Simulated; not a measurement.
## Zr: equation of state with LDA

The system is Zr.

```
Zr
1.0
    -1.81000    1.81000    1.81000
     1.81000   -1.81000    1.81000
     1.81000    1.81000   -1.81000
Zr
1
Cartesian
  0.0000 0.0000 0.0000
```

This isn't the form of Zr at room conditions, which is hcp.

```
Program             : unnamed code
Task                : equation of state
Functional          : LDA
Potentials or basis : built-in PAW
Cutoff              : 420 eV
Density cutoff      : 1680 eV
k mesh              : 10 × 10 × 10
Occupations         : fermi-dirac, width 0.05 eV
Spin                : no spin polarisation
```

```
Equilibrium volume : 20.99 Å³/atom (rough: see the caveat)
Bulk modulus       : 100 GPa (rough)
```

Energy against volume, from the lowest point:
```csv
volume (Å³/atom),energy (meV/atom)
22.296,0.00
22.770,18.43
23.245,41.49
23.719,68.67
24.193,99.58
24.668,133.87
25.142,171.26
```

All runs of the series together: 4.1 s on 2 threads of Arm Neoverse V1, on a shared host.

Caveat: the minimum lies near or beyond the end of the volumes run.
